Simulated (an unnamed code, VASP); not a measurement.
Given: the input of a run of VASP 6.6.1 on CuO (Tenorite).

INCAR

```
SYSTEM = CuO
ALGO     = Normal         ! electronic algorithm
EDIFF    = 1E-7           ! SCF threshold, eV
ENCUT    = 520            ! plane-wave cutoff, eV
GGA      = PS             ! functional
ISIF     = 2              ! what is computed and relaxed
ISMEAR   = -1             ! smearing method
LASPH    = .TRUE.         ! aspherical terms in the spheres
LCHARG   = .FALSE.        ! write CHGCAR
LREAL    = .FALSE.        ! projectors in reciprocal space
LWAVE    = .FALSE.        ! write WAVECAR
NBANDS   = 25             ! bands
NELM     = 100            ! most SCF steps
PREC     = Accurate       ! precision mode
SIGMA    = 0.05           ! smearing width, eV
```

Contents of KPOINTS:

```
k-points
0
G
  10 10 5
  0 0 0
```

Contents of POSCAR:

```
CuO
1.0
    2.3129616560     -1.6902431073      0.0000000000
    2.3129616560      1.6902431073      0.0000000000
   -0.8489238166      0.0000000000      4.9910572484
Cu O
2 2
Direct
    0.4968000000      0.0032000000      0.5000000000
    0.0032000000      0.4968000000      0.0000000000
    0.4056000000      0.5714000000      0.7537000000
    0.5714000000      0.4056000000      0.2537000000
```

Potentials or basis: VASP PAW PBE potentials, release 64 (Cu, O).

Command:

```console
$ cat potpaw_PBE.64/Cu/POTCAR potpaw_PBE.64/O/POTCAR > POTCAR
$ mpirun -np 1 vasp_std > vasp.out
```

**Question.** Translate it to the unnamed code. Potentials there: unnamed-code PAW.

**Answer.** As run (the cutoff follows the program's own potentials):

Contents of input.yaml:

```yaml
crystal:
  lattice:
    - [2.312961656, -1.6902431073, 0.0]
    - [2.312961656, 1.6902431073, 0.0]
    - [-0.8489238166, 0.0, 4.9910572484]
  atoms:
    - { symbol: Cu, position: [0.4968, 0.0032, 0.5] }
    - { symbol: Cu, position: [0.0032, 0.4968, 0.0] }
    - { symbol: O, position: [0.4056, 0.5714, 0.7537] }
    - { symbol: O, position: [0.5714, 0.4056, 0.2537] }
hamiltonian:
  xc: pbesol
  pseudopotentials: { kind: paw }
kpoints:
  mp_grid: { grid: [10, 10, 5] }
scf:
  occupations: { method: fermi_dirac, width: 0.05 }
output:
  forces: true
  stress: true
  eigenvalues: true
```

Potentials or basis: unnamed-code PAW.

Run with:

```console
$ dft run input.yaml --threads 1 --pin off --max-ram 3584MiB --backend cpu --events-out ev --progress --plain --runs-dir out
```

Both were run:

|  | VASP | unnamed code | unnamed code less VASP |
| --- | --- | --- | --- |
| gap on the k mesh at the Fermi level (eV) | none | none | - |
| pressure (GPa) | 5.8 | 5.1 | -0.77 |
| largest component of the traceless stress (GPa) | 2.34 | 2.23 | -0.108 |
| rms of the force components (eV/Å) | 0.485 | 0.473 | -0.0118 |

Atom by atom the forces differ by 0.024 eV/Å (rms over components). A gap of «none» marks a metal or a gap that the smearing closes. The two sets of potentials don't hold the same shells in valence.

Caveats: the run has no spin polarisation; semilocal functionals often make such compounds metallic where correlation or magnetic order opens a gap, which also shifts bond lengths; the PAW data sets were made with another functional, which shifts forces and pressure a little (VASP); the pressure holds a Pulay correction of +0.8 GPa for the finite cutoff (unnamed code); the PAW data sets come from PBE, with cores solved anew for the run's functional, which leaves a small shift of forces and pressure (unnamed code).

Cost of the runs:

- unnamed code: 9 s of wall time on 1 thread of an Intel Xeon at 2.3 GHz, started by `dft run input.yaml --threads 1 --pin off --max-ram 3584MiB --backend cpu --events-out ev --progress --plain --runs-dir out`.

Each time is that of a single run on a host shared with other jobs, which can slow it. A time includes anything else that the run computed. The unnamed code was a development build. These times show the scale of the cost.
